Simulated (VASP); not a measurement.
# Ga15N16 (a cell with a defect) in VASP: notebook

One crystal, Ga15N16 (a cell with a defect), is run at these levels: PBEsol; tasks: single point.

Program: VASP 6.6.1. These are calculated values, not measurements. Logs are shortened: lines on timing, memory, paths and dates and some standing lists are left out, and cuts for length are marked.

### Step 1. Starting point

The cell holds a defect, 31 atoms: a = 6.380 Å, b = 6.380 Å, c = 10.378 Å, α = 90.00°, β = 90.00°, γ = 120.00°.

### Step 2. Single point, PBEsol, collinear spin, ferromagnetic start

The input, INCAR:

```
SYSTEM = Ga15N16
  PREC = Accurate
  ENCUT = 450
  EDIFF = 1E-5
  ISMEAR = 0
  SIGMA = 0.03
  LREAL = Auto
  LASPH = .TRUE.
  NELM = 120
  ALGO = Normal
  ISIF = 2
  LWAVE = .FALSE.
  LCHARG = .FALSE.
  ISPIN = 2
  MAGMOM = 0 0 0 0 0 0 0 0 0 0 0 0 0 0 0 0.5 0 0 0 0 0 0 0 0 0.5 0 0.5 0 0.5 0 0
  LORBIT = 11
  GGA = PS
  NBANDS = 162
  NELECT = 276.0
```

The input, KPOINTS:

```
Automatic mesh
0
G
  3 3 2
  0 0 0
```

The input, POSCAR:

```
Ga15N16
1.0
    6.3800000000      0.0000000000      0.0000000000
   -3.1900000000      5.5252420762      0.0000000000
    0.0000000000      0.0000000000     10.3780000000
Ga N
15 16
Direct
    0.3333333333      0.1666666667      0.5000000000
    0.3333333333      0.6666666667      0.0000000000
    0.3333333333      0.6666666667      0.5000000000
    0.8333333333      0.1666666667      0.0000000000
    0.8333333333      0.1666666667      0.5000000000
    0.8333333333      0.6666666667      0.0000000000
    0.8333333333      0.6666666667      0.5000000000
    0.1666666667      0.3333333333      0.2500000000
    0.1666666667      0.3333333333      0.7500000000
    0.1666666667      0.8333333333      0.2500000000
    0.1666666667      0.8333333333      0.7500000000
    0.6666666667      0.3333333333      0.2500000000
    0.6666666667      0.3333333333      0.7500000000
    0.6666666667      0.8333333333      0.2500000000
    0.6666666667      0.8333333333      0.7500000000
    0.3333333333      0.1666666667      0.1875000000
    0.3333333333      0.1666666667      0.6875000000
    0.3333333333      0.6666666667      0.1875000000
    0.3333333333      0.6666666667      0.6875000000
    0.8333333333      0.1666666667      0.1875000000
    0.8333333333      0.1666666667      0.6875000000
    0.8333333333      0.6666666667      0.1875000000
    0.8333333333      0.6666666667      0.6875000000
    0.1666666667      0.3333333333      0.4375000000
    0.1666666667      0.3333333333      0.9375000000
    0.1666666667      0.8333333333      0.4375000000
    0.1666666667      0.8333333333      0.9375000000
    0.6666666667      0.3333333333      0.4375000000
    0.6666666667      0.3333333333      0.9375000000
    0.6666666667      0.8333333333      0.4375000000
    0.6666666667      0.8333333333      0.9375000000
```

Potentials or basis: VASP PAW PBE potentials, release 64 (Ga_d, N).

On the command line:

```console
$ cat potpaw_PBE.64/Ga_d/POTCAR potpaw_PBE.64/N/POTCAR > POTCAR
$ mpirun -np 1 vasp_std > vasp.out
```

OUTCAR:

```text
SYSTEM = Ga15N16
   PREC = Accurate
   ENCUT = 450
   EDIFF = 1E-5
   ISMEAR = 0
   LREAL = Auto
   LASPH = .TRUE.
   NELM = 120
   ISIF = 2
   ISPIN = 2
   LORBIT = 11
   GGA = PS
   NELECT = 276.0

 ion  position               nearest neighbor table
   1  0.333  0.167  0.500-  17 1.95  24 1.95  28 1.95  26 1.95
   2  0.333  0.667  0.000-  18 1.95  27 1.95  31 1.95  25 1.95
   3  0.333  0.667  0.500-  19 1.95  26 1.95  30 1.95  24 1.95
   4  0.833  0.167  0.000-  20 1.95  29 1.95  25 1.95  31 1.95
   5  0.833  0.167  0.500-  21 1.95  28 1.95  24 1.95  30 1.95
   6  0.833  0.667  0.000-  22 1.95  31 1.95  27 1.95  29 1.95
   7  0.833  0.667  0.500-  23 1.95  30 1.95  26 1.95  28 1.95
   8  0.167  0.333  0.250-  24 1.95  16 1.95  20 1.95  18 1.95
   9  0.167  0.333  0.750-  25 1.95  17 1.95  21 1.95  19 1.95
  10  0.167  0.833  0.250-  26 1.95  18 1.95  22 1.95  16 1.95
  11  0.167  0.833  0.750-  27 1.95  19 1.95  23 1.95  17 1.95
  12  0.667  0.333  0.250-  28 1.95  20 1.95  16 1.95  22 1.95
  13  0.667  0.333  0.750-  29 1.95  21 1.95  17 1.95  23 1.95
  14  0.667  0.833  0.250-  30 1.95  22 1.95  18 1.95  20 1.95
  15  0.667  0.833  0.750-  31 1.95  23 1.95  19 1.95  21 1.95
  16  0.333  0.167  0.188-   8 1.95  12 1.95  10 1.95
  17  0.333  0.167  0.688-   1 1.95   9 1.95  13 1.95  11 1.95
  18  0.333  0.667  0.188-   2 1.95  10 1.95  14 1.95   8 1.95
  19  0.333  0.667  0.688-   3 1.95  11 1.95  15 1.95   9 1.95
  20  0.833  0.167  0.188-   4 1.95  12 1.95   8 1.95  14 1.95
  21  0.833  0.167  0.688-   5 1.95  13 1.95   9 1.95  15 1.95
  22  0.833  0.667  0.188-   6 1.95  14 1.95  10 1.95  12 1.95
  23  0.833  0.667  0.688-   7 1.95  15 1.95  11 1.95  13 1.95
  24  0.167  0.333  0.438-   8 1.95   1 1.95   5 1.95   3 1.95
  25  0.167  0.333  0.938-   9 1.95   4 1.95   2 1.95
  26  0.167  0.833  0.438-  10 1.95   3 1.95   7 1.95   1 1.95
  27  0.167  0.833  0.938-  11 1.95   2 1.95   6 1.95
  28  0.667  0.333  0.438-  12 1.95   5 1.95   1 1.95   7 1.95
  29  0.667  0.333  0.938-  13 1.95   4 1.95   6 1.95
  30  0.667  0.833  0.438-  14 1.95   7 1.95   3 1.95   5 1.95
  31  0.667  0.833  0.938-  15 1.95   6 1.95   2 1.95   4 1.95

  LATTYP: Found a hexagonal cell.
 ALAT       =     6.3800000000
 C/A-ratio  =     1.6266457680

  Lattice vectors:

 A1 = (   6.3800000000,   0.0000000000,   0.0000000000)
 A2 = (  -3.1900000000,   5.5252420762,   0.0000000000)
 A3 = (   0.0000000000,   0.0000000000,  10.3780000000)

Analysis of symmetry for initial positions (statically):
=====================================================================
 Subroutine PRICEL returns:
 Original cell was already a primitive cell.

 Routine SETGRP: Setting up the symmetry group for a
 hexagonal supercell.

[... 219 lines left out ...]
  ---------------------------------------------------
  free energy    TOTEN  =      -194.13724072 eV

  energy without entropy =     -194.13723505  energy(sigma->0) =     -194.13723788

 E-fermi :   5.2898     XC(G=0): -11.6798

 val. band max:        5.2214462484   @ k =   0.0000   0.0000   0.0000
 cond. band min:       5.3695674765   @ k =   0.3333  -0.0000   0.0000
 fundamental gap:      0.1481212281
 Fermi energy:         5.2897522695

 spin component 1

 k-point     1 :       0.0000    0.0000    0.0000
  band No.  band energies     occupation
      1     -11.4374      1.00000
      2     -10.8806      1.00000
      3     -10.6399      1.00000
      4     -10.6208      1.00000
      5     -10.6208      1.00000
      6     -10.6032      1.00000
[... 907 lines left out ...]
    149      11.0768      0.00000
    150      11.1012      0.00000
 Fermi energy:         5.2897522695

 spin component 2

 k-point     1 :       0.0000    0.0000    0.0000
  band No.  band energies     occupation
      1     -11.4170      1.00000
      2     -10.8652      1.00000
      3     -10.6319      1.00000
      4     -10.6074      1.00000
      5     -10.6074      1.00000
      6     -10.5816      1.00000
[... 907 lines left out ...]
    149      11.1262      0.00000
    150      11.1506      0.00000
 [bands above 150 left out]

------------------------ aborting loop because EDIFF is reached ----------------------------------------

  FORCE on cell =-STRESS in cart. coord.  units (eV):
  Direction    XX          YY          ZZ          XY          YZ          ZX
  --------------------------------------------------------------------------------------
  -------------------------------------------------------------------------------------
  Total        1.1755271      1.1755271      5.4765011     -0.0000000     -0.0000000     -0.0000000
  in kB        5.1482255      5.1482255     23.9843583     -0.0000000     -0.0000000     -0.0000000
  external PRESSURE =      11.4269364 kB  Pullay stress =       0.0000000 kB

 VOLUME and BASIS-vectors are now :
 -----------------------------------------------------------------------------
  energy-cutoff  :      450.00
  volume of cell :      365.84
      direct lattice vectors                 reciprocal lattice vectors
     6.380000000  0.000000000  0.000000000     0.156739812  0.090493773  0.000000000
    -3.190000000  5.525242076  0.000000000     0.000000000  0.180987545  0.000000000
     0.000000000  0.000000000 10.378000000     0.000000000  0.000000000  0.096357680

 POSITION                                       TOTAL-FORCE (eV/Angst)
 -----------------------------------------------------------------------------------
      1.59500      0.92087      5.18900        -0.000000      0.000000     -0.135532
     -0.00000      3.68349      0.00000        -0.066921     -0.038637     -0.217386
     -0.00000      3.68349      5.18900        -0.012085     -0.006977     -0.046403
      4.78500      0.92087      0.00000        -0.000000      0.077273     -0.217386
      4.78500      0.92087      5.18900        -0.000000      0.013955     -0.046403
      3.19000      3.68349      0.00000         0.066921     -0.038637     -0.217386
[... 23 lines left out ...]
      1.59500      4.60437      4.54038        -0.000000      0.000000      0.199643
      1.59500      4.60437      9.72938        -0.000000      0.000000      0.027171
 -----------------------------------------------------------------------------------
    total drift:                               -0.000006     -0.000011      0.006930

  FREE ENERGIE OF THE ION-ELECTRON SYSTEM (eV)
  ---------------------------------------------------
  free  energy   TOTEN  =      -194.1372407165 eV

  energy  without entropy=     -194.1372350519  energy(sigma->0) =     -194.13723788

 total charge

# of ion       s       p       d       tot
------------------------------------------
    1        0.794   0.912  10.184  11.891
    2        0.796   0.905  10.176  11.877
    3        0.796   0.914  10.183  11.893
    4        0.796   0.905  10.176  11.877
    5        0.796   0.914  10.183  11.893
    6        0.796   0.905  10.176  11.877
[... 23 lines left out ...]
   30        1.224   2.502   0.000   3.726
   31        1.223   2.500   0.000   3.723
--------------------------------------------------
tot         31.666  53.056 152.709 237.431

 magnetization (x)

# of ion       s       p       d       tot
------------------------------------------
    1       -0.001  -0.001  -0.000  -0.002
    2       -0.008  -0.006   0.013  -0.001
    3       -0.001   0.000   0.001   0.001
    4       -0.008  -0.006   0.013  -0.001
    5       -0.001   0.000   0.001   0.001
    6       -0.008  -0.006   0.013  -0.001
[... 23 lines left out ...]
   30       -0.000  -0.000   0.000  -0.001
   31       -0.000   0.003   0.000   0.002
--------------------------------------------------
tot          0.019   1.341   0.075   1.435
```

OSZICAR:

```text
N       E                     dE             d eps       ncg     rms          rms(c)
DAV:   1     0.443938954785E+04    0.44394E+04   -0.96217E+04  4032   0.287E+03
DAV:   2     0.976230346964E+03   -0.34632E+04   -0.33000E+04  3888   0.833E+02
DAV:   3    -0.721922363638E+02   -0.10484E+04   -0.99129E+03  4822   0.292E+02
DAV:   4    -0.206759074955E+03   -0.13457E+03   -0.13095E+03  4472   0.109E+02
DAV:   5    -0.220948362506E+03   -0.14189E+02   -0.14091E+02  6192   0.361E+01    0.281E+01
DAV:   6    -0.193201571388E+03    0.27747E+02   -0.10724E+02  6872   0.588E+01    0.846E+00
DAV:   7    -0.194414888404E+03   -0.12133E+01   -0.18661E+01  4432   0.121E+01    0.732E+00
DAV:   8    -0.194177224513E+03    0.23766E+00   -0.15414E+00  5488   0.938E+00    0.362E+00
DAV:   9    -0.194169496943E+03    0.77276E-02   -0.72442E-01  4792   0.315E+00    0.191E+00
DAV:  10    -0.194142381309E+03    0.27116E-01   -0.14820E-01  4840   0.235E+00    0.897E-01
DAV:  11    -0.194135748727E+03    0.66326E-02   -0.10463E-01  5272   0.133E+00    0.436E-01
DAV:  12    -0.194136700900E+03   -0.95217E-03   -0.24881E-02  4584   0.660E-01    0.220E-01
DAV:  13    -0.194137008878E+03   -0.30798E-03   -0.45767E-03  5696   0.863E-01    0.109E-01
DAV:  14    -0.194137209682E+03   -0.20080E-03   -0.15065E-03  5848   0.276E-01    0.542E-02
DAV:  15    -0.194137232068E+03   -0.22386E-04   -0.52815E-04  4696   0.236E-01    0.312E-02
DAV:  16    -0.194137240023E+03   -0.79546E-05   -0.19558E-04  5200   0.721E-02    0.199E-02
DAV:  17    -0.194137240717E+03   -0.69363E-06   -0.24590E-05  3048   0.522E-02
   1 F= -.19413724E+03 E0= -.19413724E+03  d E =-.566465E-05  mag=     2.0000
```

Wall time 18 min (1 thread of Intel Xeon Platinum 8488C (Sapphire Rapids), shared host); peak memory 0.73 GiB.

What came out:

```
Free energy                                           : -194.1372 eV
Largest force                                         : 1.440 eV/Å
Band gap on the k mesh                                : 0.15 eV, indirect (least direct gap 0.40 eV)
Net moment                                            : 2.00 μB per cell
Site moments                                          : Ga -0.00, +0.00; N +0.25, +0.01, -0.00, +0.37, +0.00 μB
Valence electrons inside the program's atomic spheres : Ga 11.89, 11.88; N 3.61, 3.72, 3.73
```

Forces on the atoms (eV/Å):
```
Ga   0.000  0.000 -0.136
Ga  -0.067 -0.039 -0.217
Ga  -0.012 -0.007 -0.046
Ga   0.000  0.077 -0.217
Ga   0.000  0.014 -0.046
Ga   0.067 -0.039 -0.217
Ga   0.012 -0.007 -0.046
Ga   0.608 -0.351 -1.110
Ga   0.247 -0.143  0.803
Ga   0.000  0.702 -1.110
Ga   0.000  0.285  0.803
Ga  -0.608 -0.351 -1.110
Ga  -0.247 -0.143  0.803
Ga   0.000  0.000 -0.521
Ga   0.000  0.000  0.314
N    0.000  0.000  1.440
N    0.000  0.000 -0.392
N    0.010  0.006  0.484
N    0.095  0.055 -0.300
N    0.000 -0.011  0.484
N    0.000 -0.110 -0.300
N   -0.010  0.006  0.484
N   -0.095  0.055 -0.300
N   -0.099  0.057  0.381
N   -1.118  0.646 -0.304
N    0.000 -0.114  0.381
N    0.000 -1.291 -0.304
N    0.099  0.057  0.381
N    1.118  0.646 -0.304
N    0.000  0.000  0.200
N    0.000  0.000  0.027
```

Levels at points of the mesh, in eV from the valence-band top:
Spin up:
```
           k point  band 137  band 138  band 139  band 140  band 141  band 142
(0.00, 0.00, 0.00)     -0.47     -0.29     -0.29      1.38      3.33      3.61
(0.00, 0.00, 0.50)     -0.70     -0.31     -0.31      2.33      2.71      3.54
```
Spin down:
| k point | band 134 | band 135 | band 136 | band 137 | band 138 | band 139 | band 140 | band 141 |
| --- | --- | --- | --- | --- | --- | --- | --- | --- |
| (0.00, 0.00, 0.00) | -1.00 | -0.57 | -0.57 | 0.00 | 0.80 | 0.80 | 1.44 | 3.35 |
| (0.00, 0.00, 0.50) | -1.01 | -0.58 | -0.58 | -0.36 | 0.80 | 0.80 | 2.43 | 2.76 |

Caveat: the cell is charged against a uniform background, so pressure and absolute levels hang on convention; the cutoff is under 1.25 times the usual one of these potentials, so pressure, stress and relaxed cells hold a basis-set (Pulay) error; the PAW data sets were made with another functional, which shifts forces and pressure a little; the cell's inner coordinates are idealised or old, which leaves forces on the atoms.

### Step 3. Single point, PBEsol, collinear spin, ferromagnetic start

Changes to INCAR since step 2:

```diff
@@ -14,3 +14,3 @@
   ISPIN = 2
-  MAGMOM = 0 0 0 0 0 0 0 0 0 0 0 0 0 0 0 0.5 0 0 0 0 0 0 0 0 0.5 0 0.5 0 0.5 0 0
+  MAGMOM = 0 0 0 0 0 0 0 0 0 0 0 0 0 0 0 0.1 0 0 0 0 0 0 0 0 0.1 0 0.1 0 0.1 0 0
   LORBIT = 11
```

KPOINTS is that of step 2.

POSCAR is that of step 2.

Potentials or basis: VASP PAW PBE potentials, release 64 (Ga_d, N).

On the command line:

```console
$ cat potpaw_PBE.64/Ga_d/POTCAR potpaw_PBE.64/N/POTCAR > POTCAR
$ mpirun -np 1 vasp_std > vasp.out
```

Wall time 50 min (1 thread of Intel Xeon Platinum 8488C (Sapphire Rapids), shared host); peak memory 0.75 GiB.

It converged, with:

| Quantity | Value |
| --- | --- |
| Free energy | -193.9148 eV |
| Largest force | 1.563 eV/Å |
| Band gap on the k mesh | none (metal or under the smearing width) |
| Net moment | 0.35 μB per cell |
| Site moments | Ga -0.00, +0.00; N +0.21, -0.00, +0.00, +0.01, -0.01 μB |
| Valence electrons inside the program's atomic spheres | Ga 11.89, 11.87, 11.88; N 3.62, 3.72, 3.73, 3.60 |

Forces in eV/Å, atoms in the order of the input:
```
Ga   0.000  0.000 -0.214
Ga  -0.122 -0.071 -0.190
Ga  -0.023 -0.013 -0.064
Ga   0.000  0.141 -0.190
Ga   0.000  0.027 -0.064
Ga   0.122 -0.071 -0.190
Ga   0.023 -0.013 -0.064
Ga   0.697 -0.402 -1.093
Ga   0.209 -0.121  0.879
Ga   0.000  0.804 -1.093
Ga   0.000  0.241  0.879
Ga  -0.697 -0.402 -1.093
Ga  -0.209 -0.121  0.879
Ga   0.000  0.000 -0.502
Ga   0.000  0.000  0.250
N    0.000  0.000  1.563
N    0.000  0.000 -0.389
N    0.018  0.010  0.442
N    0.121  0.070 -0.286
N    0.000 -0.021  0.442
N    0.000 -0.140 -0.286
N   -0.018  0.010  0.442
N   -0.121  0.070 -0.286
N   -0.126  0.073  0.430
N   -0.936  0.541 -0.429
N    0.000 -0.146  0.430
N    0.000 -1.081 -0.429
N    0.126  0.073  0.430
N    0.936  0.541 -0.429
N    0.000  0.000  0.195
N    0.000  0.000  0.033
```

Levels at points of the mesh, in eV from the Fermi level:
Spin up:
| k point | band 135 | band 136 | band 137 | band 138 | band 139 | band 140 | band 141 | band 142 |
| --- | --- | --- | --- | --- | --- | --- | --- | --- |
| (0.00, 0.00, 0.00) | -0.66 | -0.66 | -0.38 | 0.16 | 0.16 | 1.38 | 3.32 | 3.60 |
| (0.00, 0.00, 0.50) | -0.91 | -0.66 | -0.66 | 0.15 | 0.15 | 2.34 | 2.70 | 3.52 |
Spin down:
```tsv
k point	band 134	band 135	band 136	band 137	band 138	band 139	band 140	band 141
(0.00, 0.00, 0.00)	-1.04	-0.60	-0.60	-0.04	0.14	0.14	1.40	3.33
(0.00, 0.00, 0.50)	-1.13	-0.59	-0.59	-0.35	0.14	0.14	2.38	2.71
```

Caveat: the k mesh is coarse (spacing up to 0.38 Å⁻¹), so the values aren't converged; the cell is charged against a uniform background, so pressure and absolute levels hang on convention; the cutoff is under 1.25 times the usual one of these potentials, so pressure, stress and relaxed cells hold a basis-set (Pulay) error; the PAW data sets were made with another functional, which shifts forces and pressure a little; the cell's inner coordinates are idealised or old, which leaves forces on the atoms.

### Step 4. Single point, PBEsol

The input, INCAR:

```
SYSTEM = Ga15N16
  PREC = Accurate
  ENCUT = 450
  EDIFF = 1E-5
  ISMEAR = 0
  SIGMA = 0.03
  LREAL = Auto
  LASPH = .TRUE.
  NELM = 120
  ALGO = Normal
  ISIF = 2
  LWAVE = .FALSE.
  LCHARG = .FALSE.
  GGA = PS
  NBANDS = 158
  LORBIT = 11
  NELECT = 276.0
```

KPOINTS is that of step 3.

POSCAR is that of step 3.

On the command line:

```console
$ cat potpaw_PBE.64/Ga_d/POTCAR potpaw_PBE.64/N/POTCAR > POTCAR
$ mpirun -np 1 vasp_std > vasp.out
```

Run time: 17 min. Hardware: 1 thread of Intel Xeon Platinum 8488C (Sapphire Rapids), shared host; peak memory 0.49 GiB.

Results (log left out):

| Quantity | Value |
| --- | --- |
| Free energy | -193.8829 eV |
| Largest force | 1.467 eV/Å |
| Band gap on the k mesh | none (metal or under the smearing width) |
| Valence electrons inside the program's atomic spheres | Ga 11.89, 11.87, 11.88; N 3.62, 3.72, 3.73, 3.60 |

Forces on the atoms (eV/Å):
```
Ga   0.000  0.000 -0.329
Ga  -0.088 -0.051 -0.090
Ga  -0.051 -0.029 -0.103
Ga   0.000  0.102 -0.090
Ga   0.000  0.059 -0.103
Ga   0.088 -0.051 -0.090
Ga   0.051 -0.029 -0.103
Ga   0.838 -0.484 -1.074
Ga   0.206 -0.119  0.815
Ga   0.000  0.967 -1.074
Ga   0.000  0.238  0.815
Ga  -0.838 -0.484 -1.074
Ga  -0.206 -0.119  0.815
Ga   0.000  0.000 -0.494
Ga   0.000  0.000  0.219
N    0.000  0.000  1.467
N    0.000  0.000 -0.336
N    0.018  0.011  0.390
N    0.129  0.074 -0.232
N    0.000 -0.021  0.390
N    0.000 -0.149 -0.232
N   -0.018  0.011  0.390
N   -0.129  0.074 -0.232
N   -0.163  0.094  0.503
N   -0.953  0.550 -0.462
N    0.000 -0.188  0.503
N    0.000 -1.101 -0.462
N    0.163  0.094  0.503
N    0.953  0.550 -0.462
N    0.000  0.000  0.209
N    0.000  0.000  0.022
```

Levels at points of the mesh, in eV from the Fermi level:
```tsv
k point	band 134	band 135	band 136	band 137	band 138	band 139	band 140	band 141	band 142	band 143
(0.00, 0.00, 0.00)	-0.99	-0.48	-0.48	-0.05	0.16	0.16	1.49	3.43	3.70	3.77
(0.00, 0.00, 0.50)	-1.06	-0.46	-0.46	-0.39	0.15	0.15	2.47	2.80	3.63	3.66
```

Caveat: the k mesh is coarse (spacing up to 0.38 Å⁻¹), so the values aren't converged; the cell is charged against a uniform background, so pressure and absolute levels hang on convention; the cutoff is under 1.25 times the usual one of these potentials, so pressure, stress and relaxed cells hold a basis-set (Pulay) error; the PAW data sets were made with another functional, which shifts forces and pressure a little; the cell's inner coordinates are idealised or old, which leaves forces on the atoms.

### Step 5. The runs side by side

| spin | mesh quality | gap on the mesh (eV) | moment (μB) | largest force (eV/Å) |
| --- | --- | --- | --- | --- |
| collinear, ferromagnetic start | not flagged | 0.15 | 2.00 | 1.44 |
| collinear, ferromagnetic start | coarse | none | 0.35 | 1.56 |
| off | coarse | none | - | 1.47 |

Alike in all rows: task single point; level PBEsol; potentials or basis VASP PAW PBE potentials, release 64 (Ga_d, N); cell as given; k mesh 3 × 3 × 2; cutoff (eV) 450; smearing gaussian 0.03 eV.

Caveats: some runs use coarse meshes; the cell is charged against a uniform background, so pressure and absolute levels hang on convention; the cutoff is under 1.25 times the usual one of these potentials, so pressure, stress and relaxed cells hold a basis-set (Pulay) error; the PAW data sets were made with another functional, which shifts forces and pressure a little; the cell's inner coordinates are idealised or old, which leaves forces on the atoms.

Absolute energies hang on the potentials; compare differences alone.
